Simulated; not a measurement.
# TiSe2 (P-3m1): equation of state

How stiff is TiSe2 in PBE, and what volume does it want? The cell is scaled to several volumes.

The COD entry that gives the cell may itself be a prediction, so a difference from it is no test against experiment.

Everything below comes from runs of the program. Logs are shortened: lines on timing, memory, paths and dates and some standing lists are left out, and cuts for length are marked.

### Step 1. The crystal as given

It takes space group P-3m1 (No. 164, trigonal). Conventional cell: a = 3.536 Å, b = 3.536 Å, c = 6.004 Å, α = 90.00°, β = 90.00°, γ = 120.00°. Se (site symmetry 3m) is surrounded by 3 Ti at 2.55 Å. Ti (site symmetry -3m) has 6 Se at 2.55 Å as nearest neighbours.

### Step 2. Single point, PBE, 20.37 Å³/atom (volume scaled by 0.94)

input.yaml

```yaml
crystal:
  lattice:
    - [3.4638164804, 0.0, 0.0]
    - [-1.7319082402, 2.9997530661, 0.0]
    - [0.0, 0.0, 5.8814349967]
  atoms:
    - { symbol: Se, position: [0.6666666667, 0.3333333333, 0.7448] }
    - { symbol: Se, position: [0.3333333333, 0.6666666667, 0.2552] }
    - { symbol: Ti, position: [0.0, 0.0, 0.0] }
hamiltonian:
  xc: pbe
  pseudopotentials: { kind: paw }
kpoints:
  mp_grid: { grid: [9, 9, 5] }
scf:
  occupations: { method: fermi_dirac, width: 0.05 }
output:
  forces: true
  stress: true
  eigenvalues: true
```

Potentials or basis: built-in PAW.

Run with:

```bash
dft run input.yaml --threads 2 --pin off --max-ram 5120MiB --backend cpu --events-out ev --progress --plain --runs-dir out
```

Log:

```text
Warning: RAYON_NUM_THREADS=2 ignored (pool sized by the plan → 2); use --threads N
Engine: dft, x86_64-unknown-linux-gnu
Pseudopotentials: kind: paw
Pseudopotential: Se, paw, valence charge 16, recommended cutoff 420 eV (normal), Se.paw
Pseudopotential: Ti, paw, valence charge 12, recommended cutoff 420 eV (normal), Ti.paw
Functional definition: PBE
  parameter kappa = 0.804
  parameter beta = 0.06672455060314922
  exchange = pbe_x(kappa = kappa, mu = beta*pi^2/3)
  correlation = pbe_c(beta = beta)
Crystal: 3 atoms, lattice volume = 61.112 Å³
Basis set: ecut = 420 eV, 1165 PW (Γ), exchange–correlation on 48×48×80 points (8 copies of the dense FFT grid, shifted against one another)
Bands: 27, of which v1, the nominal top of the filled ones, is band 22 counted from 1 (21 counted from 0)
Symmetry: 12 space group operations
Space group: P-3m1 (ITA 164), of the structure as read, at distance tolerance 3.9e-5 Å
k-points: 50 of 405
Non-local potential: Se, projectors of the file, l = 0: 2, l = 1: 2, l = 2: 3, l = 3: 1
Non-local potential: Ti, projectors of the file, l = 0: 3, l = 1: 2, l = 2: 3, l = 3: 1
PAW form: soft (Blöchl's): semilocal exchange-correlation on the pseudo side does not see the compensation charge
PAW one-centre angular grid: Se, 590 points (default); XC on 64 Gauss nodes
PAW one-centre angular grid: Ti, 590 points (default); XC on 64 Gauss nodes
Initial density: superposition of atomic densities (neutral atoms: chi_scale 0, normalization atom), corrected by the library's trained network
Initial wavefunctions: pseudopotential atomic-orbital guess
Functional: x = pbe(κ = 0.804, μ = 0.2195149727645171), c = pbe(β = 0.06672455060314922)
SCF iter   1: F=—  HF=-13441.072417 eV  |F-HF|=—  |Δ(HF+E_count)|=         —  Δρ=2.41e-3  dr2=7.50e-3  ethr=1.77e-3  ⟨swp⟩=5.6  Hψ=5033  notcnv=0
preconditioner: auto → LDOS  [metal: Δε(μ)=0.066 eV  Ē_g=7.526 eV  σ=0.050 eV  W_gap=0.32  n_scr=22 (ndim 8)  ℏωp=19.0 eV  f_vac=0.025  D(μ)=0.69/eV (n_scr^D=2)  β→1.0]
SCF iter   2: F=—  HF=-13441.075857 eV  |F-HF|=—  |Δ(HF+E_count)|=   3.44e-3  Δρ=4.49e-3  dr2=2.87e-2  ethr=1.70e-5  ⟨swp⟩=2.0  Hψ=2314  notcnv=0
SCF iter   3: F=—  HF=-13441.072675 eV  |F-HF|=—  |Δ(HF+E_count)|=   3.18e-3  Δρ=5.02e-4  dr2=2.38e-4  ethr=1.70e-5  ⟨swp⟩=2.0  Hψ=1898  notcnv=0
SCF iter   4: F=—  HF=-13441.072642 eV  |F-HF|=—  |Δ(HF+E_count)|=   3.26e-5  Δρ=5.70e-5  dr2=1.99e-6  ethr=5.41e-7  ⟨swp⟩=2.5  Hψ=2404  notcnv=0
SCF iter   5: F=—  HF=-13441.072659 eV  |F-HF|=—  |Δ(HF+E_count)|=   1.68e-5  Δρ=2.22e-5  dr2=5.40e-7  ethr=4.53e-9  ⟨swp⟩=2.0  Hψ=2400  notcnv=0
SCF iter   6: F=-13441.072659 eV  HF=-13441.072659 eV  |F-HF|=4.37e-9  |Δ(HF+E_count)|=   1.84e-7  Δρ=2.99e-6  dr2=5.56e-9  ethr=2.27e-10  ⟨swp⟩=2.9  Hψ=5497  notcnv=0
SCF 1 converged in 6 iterations: F = -13441.072659 eV  dr2 = 5.56e-9
SCF converged after 6 iterations
Free energy (F): -13441.072659 eV
Harris-Foulkes:  -13441.072659 eV  (|F-HF|=4.37e-9)
Internal energy: -13441.066838 eV  (E = F + TS)
E sigma→0 (E₀):  -13441.069749 eV
Entropy (-TS):   -0.005821 eV (-1.940 meV/atom)
Fermi energy:    10.597382 eV
--- Per-component energies (eV) ---
  E_band       = -883.661444
  E_kinetic    = 513.419486
  E_local      = -5627.197040  (includes V_loc(G=0)·N_el)
  E_nonlocal   = -1185.209108
  E_hartree    = 2733.942369
  E_xc         = -308.501699
  E_vxc        = -321.811668  (∫ρ·V_xc dr)
  E_paw        = -4868.957023  (= ΣΔE_a)
  E_vpaw       = 269.254776  (= ΣTr[D̂ρ^β])
  E_aug_tail   = -0.001056  (compensation charges beyond the density's cutoff)
  E_ewald      = -4698.562766
  E_smearing   = -0.005821  (= −TS)
  E_closure    = 0.000000  (closes the sum)
  Σ components = -13441.072659   (vs F -13441.072659, Δ=0.00e0)
--- Forces (eV/Å), atoms counted from 1 ---
  atom   1  Se     0.00000000    -0.00000000    -0.74385111
  atom   2  Se    -0.00000000     0.00000000     0.74385111
  atom   3  Ti    -0.00000000    -0.00000000     0.00000000
  max |Σ_I F_I| component: 1.11e-16 eV/Å
--- Stress (GPa, compression-positive) ---
        6.987625      -0.000000      -0.000000
       -0.000000       6.987625      -0.000000
       -0.000000      -0.000000       8.354929
  P = ⅓ Tr σ = 7.4434 GPa (74.434 kbar)
--- Band table (eV; the first three rows and the last of 50) ---
  k-point 0: bands = ["-46.8174", "-36.7665", "-36.7665", "-36.7662", "-36.7662", "-36.7572", "-36.7572", "-36.7565", "-36.7565", "-36.7524", "-36.7518", "-23.0804", "-23.0498", "-23.0498", "-3.7070", "-2.0814", "4.9084", "8.1579", "8.1579", "10.8703", "11.0964", "11.0964", "11.1938", "11.1938", "11.2838", "14.2064", "14.2064"]
  k-point 1: bands = ["-46.8174", "-36.7667", "-36.7667", "-36.7660", "-36.7660", "-36.7572", "-36.7572", "-36.7565", "-36.7565", "-36.7524", "-36.7519", "-23.0805", "-23.0498", "-23.0498", "-3.6017", "-2.2675", "5.3198", "8.1777", "8.1777", "9.7560", "11.0785", "11.0785", "11.1176", "11.1176", "11.7734", "14.3383", "14.3383"]
  k-point 2: bands = ["-46.8174", "-36.7669", "-36.7669", "-36.7658", "-36.7658", "-36.7571", "-36.7571", "-36.7566", "-36.7566", "-36.7522", "-36.7520", "-23.0805", "-23.0498", "-23.0498", "-3.3404", "-2.6508", "6.3281", "8.2112", "8.2112", "8.2566", "10.9698", "10.9698", "11.0821", "11.0821", "11.9796", "14.5497", "14.5497"]
  k-point 49: bands = ["-46.8064", "-36.7661", "-36.7654", "-36.7654", "-36.7640", "-36.7571", "-36.7571", "-36.7568", "-36.7565", "-36.7507", "-36.7507", "-23.1310", "-23.1310", "-23.0490", "-1.7242", "-1.7242", "6.0607", "6.0607", "6.5185", "7.4012", "8.3914", "8.3914", "11.8192", "12.0039", "12.0039", "14.2060", "14.2060"]
```

It took 4.7 s on 2 threads of Intel Xeon at 2.70GHz, shared host; peak memory 0.41 GiB.

Results:

| Property | Result |
| --- | --- |
| Free energy | -13441.0727 eV |
| Pressure | 7.4 GPa |
| Largest force | 0.744 eV/Å |
| Band gap on the k mesh | none (metal or under the smearing width) |

Caveat: this functional lacks dispersion, which binds the layers, so the pressure and a relaxed spacing across them are unreliable.

### Step 3. Single point, PBE, 20.80 Å³/atom (volume scaled by 0.96)

Edit input.yaml of step 2 so:

```diff
@@ -2,5 +2,5 @@
   lattice:
-    - [3.4638164804, 0.0, 0.0]
-    - [-1.7319082402, 2.9997530661, 0.0]
-    - [0.0, 0.0, 5.8814349967]
+    - [3.4882103579, 0.0, 0.0]
+    - [-1.744105179, 3.0208787837, 0.0]
+    - [0.0, 0.0, 5.9228549177]
   atoms:
```

Potentials or basis: built-in PAW.

Run with:

```bash
dft run input.yaml --threads 2 --pin off --max-ram 5120MiB --backend cpu --events-out ev --progress --plain --runs-dir out
```

Run time: 3.4 s. Hardware: 2 threads of Intel Xeon at 2.70GHz, shared host; peak memory 0.41 GiB.

The run converged. Its results:

- Free energy: -13441.1240 eV
- Pressure: 5.2 GPa
- Largest force: 0.503 eV/Å
- Band gap on the k mesh: none (metal or under the smearing width)

Caveat: this functional lacks dispersion, which binds the layers, so the pressure and a relaxed spacing across them are unreliable.

### Step 4. Single point, PBE, 21.24 Å³/atom (volume scaled by 0.98)

Edit input.yaml of step 3 so:

```diff
@@ -2,5 +2,5 @@
   lattice:
-    - [3.4882103579, 0.0, 0.0]
-    - [-1.744105179, 3.0208787837, 0.0]
-    - [0.0, 0.0, 5.9228549177]
+    - [3.5122677413, 0.0, 0.0]
+    - [-1.7561338707, 3.0417130889, 0.0]
+    - [0.0, 0.0, 5.9637034838]
   atoms:
```

Run with:

```bash
dft run input.yaml --threads 2 --pin off --max-ram 5120MiB --backend cpu --events-out ev --progress --plain --runs-dir out
```

Run time: 3.3 s. Hardware: 2 threads of Intel Xeon at 2.70GHz, shared host; peak memory 0.41 GiB.

The run converged. Its results:

- Free energy: -13441.1583 eV
- Pressure: 3.3 GPa
- Largest force: 0.280 eV/Å
- Band gap on the k mesh: none (metal or under the smearing width)

Caveat: this functional lacks dispersion, which binds the layers, so the pressure and a relaxed spacing across them are unreliable.

### Step 5. Single point, PBE, 21.67 Å³/atom

Edit input.yaml of step 4 so:

```diff
@@ -2,5 +2,5 @@
   lattice:
-    - [3.5122677413, 0.0, 0.0]
-    - [-1.7561338707, 3.0417130889, 0.0]
-    - [0.0, 0.0, 5.9637034838]
+    - [3.536, 0.0, 0.0]
+    - [-1.768, 3.0622658278, 0.0]
+    - [0.0, 0.0, 6.004]
   atoms:
@@ -20 +20,5 @@
   eigenvalues: true
+  write_density: true
+  write_potential: true
+  elf: true
+  volumetric_format: npy
```

Run with:

```bash
dft run input.yaml --threads 2 --pin off --max-ram 5120MiB --backend cpu --events-out ev --progress --plain --runs-dir out
```

Wall time 5.1 s (2 threads of Intel Xeon at 2.70GHz, shared host); peak memory 0.42 GiB.

The run converged. Its results:

* Free energy: -13441.1773 eV
* Pressure: 1.5 GPa
* Largest force: 0.072 eV/Å
* Band gap on the k mesh: none (metal or under the smearing width)

Caveat: this functional lacks dispersion, which binds the layers, so the pressure and a relaxed spacing across them are unreliable.

### Step 6. Single point, PBE, 22.10 Å³/atom (volume scaled by 1.02)

Edit input.yaml of step 5 so:

```diff
@@ -2,5 +2,5 @@
   lattice:
-    - [3.536, 0.0, 0.0]
-    - [-1.768, 3.0622658278, 0.0]
-    - [0.0, 0.0, 6.004]
+    - [3.559417901, 0.0, 0.0]
+    - [-1.7797089505, 3.082546325, 0.0]
+    - [0.0, 0.0, 6.0437627482]
   atoms:
@@ -20,5 +20 @@
   eigenvalues: true
-  write_density: true
-  write_potential: true
-  elf: true
-  volumetric_format: npy
```

Potentials or basis: built-in PAW.

Run with:

```bash
dft run input.yaml --threads 2 --pin off --max-ram 5120MiB --backend cpu --events-out ev --progress --plain --runs-dir out
```

Wall time 3.2 s (2 threads of Intel Xeon at 2.70GHz, shared host); peak memory 0.41 GiB.

It converged, with:

| Quantity | Value |
| --- | --- |
| Free energy | -13441.1823 eV |
| Pressure | -0.2 GPa |
| Largest force | 0.122 eV/Å |
| Band gap on the k mesh | none (metal or under the smearing width) |

Caveat: this functional lacks dispersion, which binds the layers, so the pressure and a relaxed spacing across them are unreliable.

### Step 7. Single point, PBE, 22.54 Å³/atom (volume scaled by 1.04)

Edit input.yaml of step 6 so:

```diff
@@ -2,5 +2,5 @@
   lattice:
-    - [3.559417901, 0.0, 0.0]
-    - [-1.7797089505, 3.082546325, 0.0]
-    - [0.0, 0.0, 6.0437627482]
+    - [3.5825316519, 0.0, 0.0]
+    - [-1.791265826, 3.1025634204, 0.0]
+    - [0.0, 0.0, 6.0830090605]
   atoms:
@@ -20 +20,5 @@
   eigenvalues: true
+  write_density: true
+  write_potential: true
+  elf: true
+  volumetric_format: npy
```

Run with:

```bash
dft run input.yaml --threads 2 --pin off --max-ram 5120MiB --backend cpu --events-out ev --progress --plain --runs-dir out
```

Run time: 4.7 s. Hardware: 2 threads of Intel Xeon at 2.70GHz, shared host; peak memory 0.42 GiB.

It converged, with:

| Property | Result |
| --- | --- |
| Free energy | -13441.1749 eV |
| Pressure | -1.6 GPa |
| Largest force | 0.302 eV/Å |
| Band gap on the k mesh | none (metal or under the smearing width) |

Caveat: this functional lacks dispersion, which binds the layers, so the pressure and a relaxed spacing across them are unreliable.

### Step 8. Single point, PBE, 22.97 Å³/atom (volume scaled by 1.06)

Edit input.yaml of step 7 so:

```diff
@@ -2,5 +2,5 @@
   lattice:
-    - [3.5825316519, 0.0, 0.0]
-    - [-1.791265826, 3.1025634204, 0.0]
-    - [0.0, 0.0, 6.0830090605]
+    - [3.6053509401, 0.0, 0.0]
+    - [-1.80267547, 3.1223255037, 0.0]
+    - [0.0, 0.0, 6.1217553858]
   atoms:
```

Run with:

```bash
dft run input.yaml --threads 2 --pin off --max-ram 5120MiB --backend cpu --events-out ev --progress --plain --runs-dir out
```

It took 4.5 s on 2 threads of Intel Xeon at 2.70GHz, shared host; peak memory 0.43 GiB.

Results (log left out):

```
Free energy            : -13441.1562 eV
Pressure               : -3.0 GPa
Largest force          : 0.470 eV/Å
Band gap on the k mesh : none (metal or under the smearing width)
```

Caveat: this functional lacks dispersion, which binds the layers, so the pressure and a relaxed spacing across them are unreliable.

### Step 9. Equation of state, PBE

Potentials or basis: built-in PAW.

No new run: the results of the series are fitted here.

What came out:

```
Equilibrium volume                        : 22.06 Å³/atom
Bulk modulus at fixed shape and positions : 79 GPa
Pressure derivative of the bulk modulus   : 4.1
```

Energy against volume, from the lowest point:
```csv
volume (Å³/atom),energy (meV/atom)
20.371,36.56
20.804,19.46
21.237,8.02
21.671,1.70
22.104,0.00
22.538,2.48
22.971,8.73
```

Caveat: the cell was scaled at fixed shape and fractional positions, which overstates the stiffness of a crystal with free parameters, most of all of layers and chains; this functional lacks dispersion, which binds the layers, so the pressure and a relaxed spacing across them are unreliable.
